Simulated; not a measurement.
NiO2:

```
CELL_PARAMETERS angstrom
2.79878 0.00000 0.00000
-1.39939 2.42382 0.00000
0.00000 0.00000 4.61827
ATOMIC_POSITIONS crystal
Ni 0.00000 0.00000 0.50000
O 0.33333 0.66667 0.29396
O 0.66667 0.33333 0.70604
```

The cell comes from a database or a generator and needn't be the stable form of this composition.

Program: an electronic-structure code. Alike in all runs: task band structure; potentials or basis built-in PAW; spin collinear, ferromagnetic start; cell as given; k mesh 8 × 8 × 5; cutoff (eV) 420; smearing fermi-dirac 0.05 eV.

Q: Order these runs on this cell by their pressure, lowest first.
A. level PBE
B. level LDA
C. level PBEsol
D. level RPBE

A: B (-11.3 GPa), C (-4.6 GPa), A (2.9 GPa), D (8.0 GPa).

Caveats: the starting moments weren't kept; the PAW data sets come from PBE, with cores solved anew for the run's functional, which leaves a small shift of forces and pressure (some runs).

Time and hardware: 4 timed runs behind this (inputs of 3 atoms) took 5 to 6 s of wall time each, on 2 threads of Arm Neoverse V1. The hosts were shared, so the times are rough. The program was a development build.
